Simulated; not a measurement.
Crystal: MnSe.

```xyz
2
Lattice="0.0000 2.7343 2.7343 2.7343 0.0000 2.7343 2.7343 2.7343 0.0000" Properties=species:S:1:pos:R:3 pbc="T T T"
Se    2.7343    2.7343    2.7343
Mn    0.0000    0.0000    0.0000
```

The cell is a database's computed one.

Alike in all runs: program unnamed; functional PBEsol; potentials or basis built-in PAW; cutoff 420 eV (not typed: the program's choice for these potentials); k mesh 7 × 7 × 7; occupations fermi-dirac, width 0.05 eV.

Task: Only the start or the spin constraint differs. Which run ends lowest in energy?
A. collinear spin, ferromagnetic start of up to 4 μB; fixed moment 4
B. collinear spin, ferromagnetic start of up to 2 μB; fixed moment 2
C. collinear spin, ferromagnetic start of up to 1 μB; fixed moment 1
D. collinear spin, ferromagnetic start of up to 5 μB; fixed moment 5
E. collinear spin, ferromagnetic start of up to 3 μB; fixed moment 3
F. collinear spin, ferromagnetic start of up to 6 μB; fixed moment 6

Result: D.

```tsv
start	free energy over the lowest (meV/atom)	net moment (μB)	site or absolute moments (μB)	gap
collinear spin, ferromagnetic start of up to 4 μB; fixed moment 4	70.8	4.00	Se -0.04; Mn +3.83	-
collinear spin, ferromagnetic start of up to 1 μB; fixed moment 1	909.7	1.00	Se -0.03; Mn +1.03	-
collinear spin, ferromagnetic start of up to 6 μB; fixed moment 6	1092.0	6.00	Se +0.55; Mn +4.66	-
collinear spin, program default start; fixed moment 0	1101.2	0.00	-	-
collinear spin, ferromagnetic start of up to 2 μB; fixed moment 2	685.7	2.00	Se -0.12; Mn +2.08	-
collinear spin, ferromagnetic start of up to 8 μB; fixed moment 8	4294.8	8.00	Se +1.30; Mn +5.05	-
collinear spin, ferromagnetic start of up to 3 μB; fixed moment 3	367.4	3.00	Se -0.15; Mn +3.07	-
collinear spin, ferromagnetic start of up to 5 μB; fixed moment 5	0.0	5.00	Se +0.18; Mn +4.42	-
```

All polarised runs hold their moment fixed, so the table maps the energy against it. A still lower state may exist.

Caveats: the total moment is fixed, so each spin has its own Fermi level; a cell with one magnetic atom can't hold antiferromagnetic order, which such compounds often take (some runs).

Cost: 8 timed runs behind this (PBEsol single point; inputs of 2 atoms) needed 1.6 to 2.7 s of wall time each (median 2.3 s), on 2 threads of Arm Neoverse V1. Launch command: `dft run input.yaml --threads 2 --pin off --max-ram 5632MiB --backend cpu --events-out ev --progress --plain --runs-dir out`. The hosts were shared, so the times are rough. The program was a development build.
